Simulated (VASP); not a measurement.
Input of a VASP 6.6.1 run:

Contents of INCAR:

```
  PREC = Accurate
  ENCUT = 520
  EDIFF = 1E-6
  ISMEAR = 0
  SIGMA = 0.05
  LREAL = F
  LASPH = T
  NELM = 100
  ALGO = Normal
  ISIF = 2
  LWAVE = F
  LCHARG = T
  LELF = T
  LVHAR = T
  NBANDS = 16
```

The input KPOINTS:

```
regular mesh
0
Gamma
  10 10 10
```

Contents of POSCAR:

```
GaN
1.0
    0.0000000000      2.2535006075      2.2535006075
    2.2535006075      0.0000000000      2.2535006075
    2.2535006075      2.2535006075      0.0000000000
Ga N
1 1
Direct
    0.0000000000      0.0000000000      0.0000000000
    0.7999223296      0.7000776704      0.7000776704
```

Potentials or basis: VASP PAW LDA potentials, release 64 (Ga_d, N).

The run is started by

```console
$ cat potpaw_LDA.64/Ga_d/POTCAR potpaw_LDA.64/N/POTCAR > POTCAR
$ mpirun -np 1 vasp_std > vasp.out
```

Task: Estimate the largest force.

Result: 2.530 eV/Å.

Task: Predict the pressure.

Result: -0.7 GPa.

Task: Estimate the band gap on the k mesh.

Result: 1.48 eV, direct.

Stress tensor (GPa, compression positive):
```
 -4.87   0.00   0.00
  0.00   1.44 -12.25
  0.00 -12.25   1.44
```

Caveat: forces of over 1 eV/Å show positions far from the minimum, so gaps and moduli don't describe the material at rest.

Run time: the LDA single point behind this (2 atoms in its input) took 18 s of wall time on one MPI rank of Intel Xeon 6975P-C (Granite Rapids). The host was shared with other jobs.
